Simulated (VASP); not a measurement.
# SnS2 (Berndtite-2T) (P-3m1) in VASP: settings compared

One crystal, SnS2 (Berndtite-2T), is run at these levels: optB86b-vdW, rev-vdW-DF2, vdW-DF; tasks: relaxation of cell and atoms.

All numbers are computed with VASP 6.6.1; they aren't measurements. Logs are shortened: lines on timing, memory, paths and dates and some standing lists are left out, and cuts for length are marked.

## 1. Starting point

The structure is trigonal, space group P-3m1 (No. 164). Conventional cell: a = 3.639 Å, b = 3.639 Å, c = 5.868 Å, α = 90.00°, β = 90.00°, γ = 120.00°. Sn (site symmetry -3m) is surrounded by 6 S at 2.56 Å. Around S (site symmetry 3m) lie 3 Sn at 2.56 Å.

## 2. Relaxation of cell and atoms, optB86b-vdW

INCAR reads:

```
SYSTEM = SnS2
PREC = Accurate
ENCUT = 600
EDIFF = 1E-7
ISMEAR = -1
SIGMA = 0.05
LREAL = .FALSE.
LASPH = .TRUE.
NELM = 60
ALGO = Normal
ISIF = 3
LWAVE = .FALSE.
LCHARG = .FALSE.
GGA = MK
LUSE_VDW = .TRUE.
AGGAC = 0.0
PARAM1 = 0.1234
PARAM2 = 1.0
IBRION = 2
NSW = 60
EDIFFG = -0.01
```

KPOINTS reads:

```
Automatic mesh
0
G
  8 8 5
  0 0 0
```

POSCAR reads:

```
SnS2
1.0
    3.6390000000      0.0000000000      0.0000000000
   -1.8195000000      3.1514664444      0.0000000000
    0.0000000000      0.0000000000      5.8680000000
Sn S
1 2
Direct
    0.0000000000      0.0000000000      0.0000000000
    0.6666666667      0.3333333333      0.7500000000
    0.3333333333      0.6666666667      0.2500000000
```

Potentials or basis: VASP PAW PBE potentials, release 64 (Sn_d, S).

Launch:

```console
> cat potpaw_PBE.64/Sn_d/POTCAR potpaw_PBE.64/S/POTCAR > POTCAR
> mpirun -np 1 vasp_std > vasp.out
```

OUTCAR:

```text
SYSTEM = SnS2
   PREC = Accurate
   ENCUT = 600
   EDIFF = 1E-7
   ISMEAR = -1
   LREAL = .FALSE.
   LASPH = .TRUE.
   NELM = 60
   ISIF = 3
   GGA = MK
   IBRION = 2
   NSW = 60
   EDIFFG = -0.01

 ion  position               nearest neighbor table
   1  0.000  0.000  0.000-   2 2.56   3 2.56   2 2.56   3 2.56   2 2.56   3 2.56
   2  0.667  0.333  0.750-   1 2.56   1 2.56   1 2.56
   3  0.333  0.667  0.250-   1 2.56   1 2.56   1 2.56

  LATTYP: Found a hexagonal cell.
 ALAT       =     3.6390000000
 C/A-ratio  =     1.6125309151

  Lattice vectors:

 A1 = (   3.6390000000,   0.0000000000,   0.0000000000)
 A2 = (  -1.8195000000,   3.1514664444,   0.0000000000)
 A3 = (   0.0000000000,   0.0000000000,   5.8680000000)

Analysis of symmetry for initial positions (statically):
=====================================================================
 Subroutine PRICEL returns:
 Original cell was already a primitive cell.

 Routine SETGRP: Setting up the symmetry group for a
 hexagonal supercell.

 Subroutine GETGRP returns: Found 12 space group operations
 (whereof 12 operations were pure point group operations)
 out of a pool of 24 trial point group operations.

The static configuration has the point symmetry D_3d.

Analysis of symmetry for dynamics (positions and initial velocities):
=====================================================================
 Subroutine PRICEL returns:
 Original cell was already a primitive cell.

 Routine SETGRP: Setting up the symmetry group for a
 hexagonal supercell.

 Subroutine GETGRP returns: Found 12 space group operations
 (whereof 12 operations were pure point group operations)
 out of a pool of 24 trial point group operations.

The dynamic configuration has the point symmetry D_3d.

 Subroutine INISYM returns: Found 12 space group operations
 (whereof 12 operations are pure point group operations),
 and found     1 'primitive' translations

----------------------------------------------------------------------------------------

                                     Primitive cell

  volume of cell :      67.2953

  direct lattice vectors                    reciprocal lattice vectors
     3.639000000  0.000000000  0.000000000     0.274800769  0.158656298  0.000000000
    -1.819500000  3.151466444  0.000000000     0.000000000  0.317312596  0.000000000
     0.000000000  0.000000000  5.868000000     0.000000000  0.000000000  0.170415815

  length of vectors
     3.639000000  3.639000000  5.868000000     0.317312596  0.317312596  0.170415815

  position of ions in fractional coordinates (direct lattice)
     0.000000000  0.000000000  0.000000000
     0.666666667  0.333333333  0.750000000
     0.333333333  0.666666667  0.250000000

  ion indices of the primitive-cell ions
   primitive index   ion index
                 1           1
                 2           2
                 3           3

----------------------------------------------------------------------------------------

 KPOINTS: Automatic mesh

Automatic generation of k-mesh.
 Grid dimensions read from file:
 generate k-points for:    8    8    5

 Generating k-lattice:

  Cartesian coordinates                     Fractional coordinates (reciprocal lattice)
     0.034350096  0.019832037  0.000000000     0.125000000  0.000000000  0.000000000
     0.000000000  0.039664075  0.000000000     0.000000000  0.125000000  0.000000000
     0.000000000  0.000000000  0.034083163     0.000000000  0.000000000  0.200000000

  Length of vectors
     0.039664075  0.039664075  0.034083163

  Shift w.r.t. Gamma in fractional coordinates (k-lattice)
     0.000000000  0.000000000  0.000000000

 Subroutine IBZKPT returns following result:
 ===========================================

 Found     40 irreducible k-points:

 Following reciprocal coordinates:
            Coordinates               Weight
  0.000000  0.000000  0.000000      1.000000
  0.125000  0.000000  0.000000      6.000000
  0.250000  0.000000  0.000000      6.000000
  0.375000  0.000000  0.000000      6.000000
  0.500000  0.000000  0.000000      3.000000
  0.125000  0.125000  0.000000      6.000000
[... 16 lines left out ...]
 -0.125000  0.500000  0.200000     12.000000
  0.250000  0.250000  0.200000     12.000000
 [... further k-points ...]
   k-points           NKPTS =     40   k-points in BZ     NKDIM =     40   number of bands    NBANDS=     17
   number of dos      NEDOS =    301   number of ions     NIONS =      3
   total plane-waves  NPLWV =  43200
   dimension x,y,z NGX =    30 NGY =   30 NGZ =   48
   dimension x,y,z NGXF=    60 NGYF=   60 NGZF=   96
   ions per type =               1   2
   NGX,Y,Z   is equivalent  to a cutoff of  13.71, 13.71, 13.60 a.u.
   NGXF,Y,Z  is equivalent  to a cutoff of  27.41, 27.41, 27.20 a.u.
 SYSTEM =  SnS2
   PREC   = accura    normal or accurate (medium, high low for compatibility)
   ISTART =      0    job   : 0-new  1-cont  2-samecut
   ICHARG =      2    charge: 1-file 2-atom 10-const
   ISPIN  =      1    spin polarized calculation?
   LNONCOLLINEAR =      F non collinear calculations
   LSORBIT =      F    spin-orbit coupling
   LASPH  =      T    aspherical Exc in radial PAW
   ENCUT  =  600.0 eV  44.10 Ry    6.64 a.u.   7.27  7.27 11.72*2*pi/ulx,y,z
   NELM   =     60;   NELMIN=  2; NELMDL= -5     # of ELM steps
   EDIFF  = 0.1E-06   stopping-criterion for ELM
   LREAL  =      F    real-space projection
   EDIFFG = -.1E-01   stopping-criterion for IOM
   NSW    =     60    number of steps for IOM
   IBRION =      2    ionic relax: 0-MD 1-quasi-New 2-CG
   NFREE  =      1    steps in history (QN), initial steepest desc. (CG)
   ISIF   =      3    stress and relaxation
   ISYM   =      2    0-nonsym 1-usesym 2-fastsym
   POTIM  = 0.5000    time-step for ionic-motion
   TEBEG  =    0.0;   TEEND  =   0.0 temperature during run
   PSTRESS=    0.0 pullay stress
   NELECT =      26.0000    total number of electrons
   NUPDOWN=      -1.0000    fix difference up-down
   EMIN   =  10.00;   EMAX   =-10.00  energy-range for DOS
   EFERMI =   0.00;   METHOD = LEGACY
   ISMEAR =    -1;   SIGMA  =   0.05  broadening in eV -4-tet -1-fermi 0-gaus
   EFERMI_NEDOS =   21; number of points for ismear=-14 and -15
   IALGO  =     38    algorithm
   IMIX   =      4    mixing-type and parameters
     AMIX     =   0.40;   BMIX     =  1.00
     AMIX_MAG =   1.60;   BMIX_MAG =  1.00
  volume/ion in A,a.u.               =      22.43       151.38
  Fermi-wavevector in a.u.,A,eV,Ry     =   1.192352  2.253218 19.343434  1.421702
  Thomas-Fermi vector in A             =   2.328392
   LORBIT       =      0    0 simple, 1 ext, 2 COOP (PROOUT), +10 PAW based schemes
   GGA     = MK    functional components
   LHFCALC =     F    Hartree Fock is set to
   AEXX    =    0.0000 exact exchange contribution
   IVDW_NL    =     1    kernel type
   BPARAM     = 6.3000
   IVDW    =     0    specifies the selected vdW correction
   LEPSILON=     F    determine dielectric tensor
   LRPA    =     F    only Hartree local field effects (RPA)
 conjugate gradient relaxation of ions
 non-spin polarized calculation
  energy-cutoff  :      600.00
  volume of cell :       67.30
 maximum number of plane-waves:      2297
 NGX is ok and might be reduce to    30
   NGX = 15   NGY = 15   NGZ = 23

--------------------------------------- Ionic step        1  -------------------------------------------

 number of electron      25.9999995 magnetization

 Free energy of the ion-electron system (eV)
  ---------------------------------------------------
  ext. energy  EPLUGINS =         0.00000000
  ---------------------------------------------------
  free energy    TOTEN  =        -7.23627242 eV

  energy without entropy =       -7.23627235  energy(sigma->0) =       -7.23627239

------------------------ aborting loop because EDIFF is reached ----------------------------------------

  FORCE on cell =-STRESS in cart. coord.  units (eV):
  Direction    XX          YY          ZZ          XY          YZ          ZX
  --------------------------------------------------------------------------------------
  -------------------------------------------------------------------------------------
  Total        1.2161850      1.2161850      1.0534062     -0.0000000     -0.0000000     -0.0000000
  in kB       28.9551200     28.9551200     25.0796585     -0.0000000     -0.0000000     -0.0000000
  external PRESSURE =      27.6632995 kB  Pullay stress =       0.0000000 kB

 VOLUME and BASIS-vectors are now :
 -----------------------------------------------------------------------------
  energy-cutoff  :      600.00
  volume of cell :       67.30
      direct lattice vectors                 reciprocal lattice vectors
     3.639000000  0.000000000  0.000000000     0.274800769  0.158656298  0.000000000
    -1.819500000  3.151466444  0.000000000     0.000000000  0.317312596  0.000000000
     0.000000000  0.000000000  5.868000000     0.000000000  0.000000000  0.170415815
[... 243 lines left out ...]
  FREE ENERGIE OF THE ION-ELECTRON SYSTEM (eV)
  ---------------------------------------------------
  free  energy   TOTEN  =        -7.2557419684 eV

  energy  without entropy=       -7.2557417918  energy(sigma->0) =       -7.25574188

Total vdW correction in eV:      4.1496344

--------------------------------------- Ionic step        8  -------------------------------------------

 number of electron      25.9999997 magnetization

 Free energy of the ion-electron system (eV)
  ---------------------------------------------------
  ext. energy  EPLUGINS =         0.00000000
  ---------------------------------------------------
  free energy    TOTEN  =        -7.25575121 eV

  energy without entropy =       -7.25575103  energy(sigma->0) =       -7.25575112

 E-fermi :   5.0828     XC(G=0):  -9.6240

 val. band max:        4.4184178612   @ k =   0.0000   0.0000   0.0000
 cond. band min:       5.7290575824   @ k =   0.5000   0.0000   0.4000
 fundamental gap:      1.3106397211
 Fermi energy:         5.0828467851

 k-point     1 :       0.0000    0.0000    0.0000
  band No.  band energies     occupation
      1     -16.5176      2.00000
      2     -16.5176      2.00000
      3     -16.4773      2.00000
      4     -16.4536      2.00000
      5     -16.4536      2.00000
      6      -9.2091      2.00000
[... 9 lines left out ...]
     16       9.7277      0.00000
     17       9.7277      0.00000
[... 441 lines left out ...]
 k-point    24 :       0.2500    0.2500    0.2000
  band No.  band energies     occupation
      1     -16.5577      2.00000
      2     -16.5101      2.00000
      3     -16.4690      2.00000
      4     -16.4505      2.00000
      5     -16.4245      2.00000
      6      -7.4530      2.00000
[... 9 lines left out ...]
     16      10.8157      0.00000
     17      11.4566      0.00000

 [... further k-points ...]

------------------------ aborting loop because EDIFF is reached ----------------------------------------

  FORCE on cell =-STRESS in cart. coord.  units (eV):
  Direction    XX          YY          ZZ          XY          YZ          ZX
  --------------------------------------------------------------------------------------
  -------------------------------------------------------------------------------------
  Total       -0.0190305     -0.0190305     -0.0291362     -0.0000000      0.0000000      0.0000000
  in kB       -0.4397849     -0.4397849     -0.6733221     -0.0000000      0.0000000      0.0000000
  external PRESSURE =      -0.5176306 kB  Pullay stress =       0.0000000 kB

 VOLUME and BASIS-vectors are now :
 -----------------------------------------------------------------------------
  energy-cutoff  :      600.00
  volume of cell :       69.33
      direct lattice vectors                 reciprocal lattice vectors
     3.682379292 -0.000000000 -0.000000000     0.271563552  0.156787290 -0.000000000
    -1.841189646  3.189034013  0.000000000     0.000000000  0.313574580 -0.000000000
     0.000000000  0.000000000  5.903815296     0.000000000 -0.000000000  0.169381993

 POSITION                                       TOTAL-FORCE (eV/Angst)
 -----------------------------------------------------------------------------------
      0.00000      0.00000      5.90382        -0.000000      0.000000      0.000000
      1.84119      1.06301      4.42033        -0.000000     -0.000000     -0.003191
     -0.00000      2.12602      1.48348         0.000000      0.000000      0.003191
 -----------------------------------------------------------------------------------
    total drift:                                0.000000      0.000000      0.000000

  FREE ENERGIE OF THE ION-ELECTRON SYSTEM (eV)
  ---------------------------------------------------
  free  energy   TOTEN  =        -7.2557512119 eV

  energy  without entropy=       -7.2557510288  energy(sigma->0) =       -7.25575112

Total vdW correction in eV:      4.1509245

 reached required accuracy - stopping structural energy minimisation
```

Wall time 10 min (1 thread of Intel Xeon Platinum 8259CL at 2.50GHz (Skylake/Cascade Lake), shared host); peak memory 0.49 GiB.

Results:

| Quantity | Value |
| --- | --- |
| Free energy | -7.2558 eV |
| Relaxed volume | 23.11 Å³/atom |
| Relaxed cell | a = 3.682 Å, b = 3.682 Å, c = 5.904 Å, α = 90.00°, β = 90.00°, γ = 120.00° |
| Space group after relaxing (to 0.05 Å) | P-3m1 (No. 164) |
| Energy gained by relaxing | 6.5 meV/atom |
| Ionic steps | 8 |
| Pressure after relaxing | -0.1 GPa |
| Largest force after relaxing | 0.003 eV/Å |
| Band gap on the k mesh | 1.31 eV, indirect (least direct gap 1.67 eV) |

Forces in eV/Å, atoms in the order of the input:
```
Sn   0.000  0.000  0.000
S    0.000  0.000 -0.003
S    0.000  0.000  0.003
```

Step by step:
```csv
step,energy change (eV),largest force (eV/Å),pressure (GPa),volume (Å³)
1,0.0000,0.3333,2.77,67.30
2,-0.0034,0.3182,-2.21,71.14
3,-0.0192,0.0228,0.01,69.26
4,-0.0192,0.0161,0.06,69.22
5,-0.0194,0.0019,0.04,69.26
6,-0.0195,0.0154,0.03,69.29
7,-0.0195,0.0146,0.03,69.28
8,-0.0195,0.0032,-0.05,69.33
```

Final structure:
```
Sn S
1.0
     3.68238    0.00000    0.00000
    -1.84119    3.18903    0.00000
     0.00000    0.00000    5.90382
Sn S
1 2
Direct
  0.00000 0.00000 0.00000
  0.66667 0.33333 0.74872
  0.33333 0.66667 0.25128
```

Caveat: the PAW data sets were made with another functional, which shifts forces and pressure a little; spin-orbit coupling is left out, which moves the levels of the heavy elements; an odd mesh through Γ misses points on the zone boundary, where band edges often lie.

## 3. Relaxation of cell and atoms, rev-vdW-DF2

INCAR reads:

```
PREC = Accurate
ENCUT = 600
EDIFF = 1E-6
ISMEAR = -1
SIGMA = 0.05
LREAL = False
LASPH = True
NELM = 80
ALGO = Normal
ISIF = 3
LWAVE = False
LCHARG = False
GGA = MK
LUSE_VDW = True
AGGAC = 0.0
PARAM1 = 0.1234
PARAM2 = 0.711357
ZAB_VDW = -1.8867
IBRION = 2
NSW = 40
EDIFFG = -0.02
```

KPOINTS reads:

```
regular mesh
0
Gamma
  8 8 5
```

POSCAR is that of step 2.

Potentials or basis: VASP PAW PBE potentials, release 64 (Sn_d, S).

Launch:

```console
> cat potpaw_PBE.64/Sn_d/POTCAR potpaw_PBE.64/S/POTCAR > POTCAR
> mpirun -np 1 vasp_std > vasp.out
```

It took 5.9 min on 1 thread of Intel Xeon Platinum 8259CL at 2.50GHz (Skylake/Cascade Lake), shared host; peak memory 0.48 GiB.

Results (log left out):

| Quantity | Value |
| --- | --- |
| Free energy | -7.8169 eV |
| Relaxed volume | 23.14 Å³/atom |
| Relaxed cell | a = 3.683 Å, b = 3.683 Å, c = 5.909 Å, α = 90.00°, β = 90.00°, γ = 120.00° |
| Space group after relaxing (to 0.05 Å) | P-3m1 (No. 164) |
| Energy gained by relaxing | 7.4 meV/atom |
| Ionic steps | 5 |
| Pressure after relaxing | 0.0 GPa |
| Largest force after relaxing | 0.004 eV/Å |
| Band gap on the k mesh | 1.29 eV, indirect (least direct gap 1.63 eV) |

Forces on the atoms (eV/Å):
```
Sn   0.000  0.000  0.000
S    0.000  0.000 -0.004
S    0.000  0.000  0.004
```

Stress tensor (GPa, compression positive):
```
 0.12  0.00  0.00
 0.00  0.12  0.00
 0.00  0.00 -0.11
```

The path:
```csv
step,energy change (eV),largest force (eV/Å),pressure (GPa),volume (Å³)
1,0.0000,0.3498,2.97,67.30
2,-0.0044,0.3316,-2.31,71.42
3,-0.0220,0.0256,-0.03,69.41
4,-0.0219,0.0189,0.07,69.37
5,-0.0223,0.0040,0.04,69.41
```

Final structure:
```
Sn S
1.0
     3.68296    0.00000    0.00000
    -1.84148    3.18954    0.00000
     0.00000    0.00000    5.90898
Sn S
1 2
Direct
  0.00000 0.00000 0.00000
  0.66667 0.33333 0.74869
  0.33333 0.66667 0.25131
```

Levels at points of the mesh, in eV from the valence-band top:
| k point | band 10 | band 11 | band 12 | band 13 | band 14 | band 15 | band 16 | band 17 |
| --- | --- | --- | --- | --- | --- | --- | --- | --- |
| (0.00, 0.00, 0.00) | -0.64 | -0.38 | -0.38 | 0.00 | 1.63 | 3.56 | 5.30 | 5.30 |
| (0.50, 0.00, 0.00) | -2.69 | -2.48 | -1.05 | -0.30 | 1.59 | 4.37 | 5.90 | 5.96 |

Caveat: the PAW data sets were made with another functional, which shifts forces and pressure a little; spin-orbit coupling is left out, which moves the levels of the heavy elements; an odd mesh through Γ misses points on the zone boundary, where band edges often lie.

[end of part 1 of 2]
